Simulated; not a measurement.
Runs of the program on YCo5. It takes space group P6/mmm (No. 191, hexagonal). The conventional cell has a = 4.942 Å, b = 4.942 Å, c = 3.976 Å, α = 90.00°, β = 90.00°, γ = 120.00°. Y (site symmetry 6/mmm) is surrounded by 18 Co at 2.85 to 3.17 Å. Around Co (site symmetry mmm) lie 8 Co at 2.45 to 2.47 Å. Co (site symmetry -6m2) is surrounded by 6 Co at 2.45 Å.

```csv
spin,k mesh,gap on the mesh (eV),pressure (GPa),moment (μB)
"collinear, random start",6 × 6 × 7,none,-2.2,7.26
"non-collinear, random start",5 × 5 × 5,none,-2.4,7.17
"collinear, ferrimagnetic start",6 × 6 × 7,none,-2.2,7.26
"collinear, ferromagnetic start",6 × 6 × 7,none,-2.2,7.26
off,6 × 6 × 7,none,(a),-
```

Alike in all rows: task single point; level PBE; potentials or basis built-in PAW; cell as given; cutoff (eV) 420; smearing fermi-dirac 0.05 eV.

Task: Estimate the missing entries.

Result: (a) -9.1.

Caveats: the starting moments weren't kept (some runs).

A k mesh can miss the band edges, and the runs leave out spin-orbit coupling on Y.

A gap of «none» marks a metal or a gap under the smearing width.

Run times: 5 timed runs behind this (PBE single point; inputs of 6 atoms) took 3.6 s to 3.7 min of wall time each (median 37 s), on 2 threads of Intel Xeon Platinum 8488C (Sapphire Rapids). The hosts were shared, and the program was a development build.
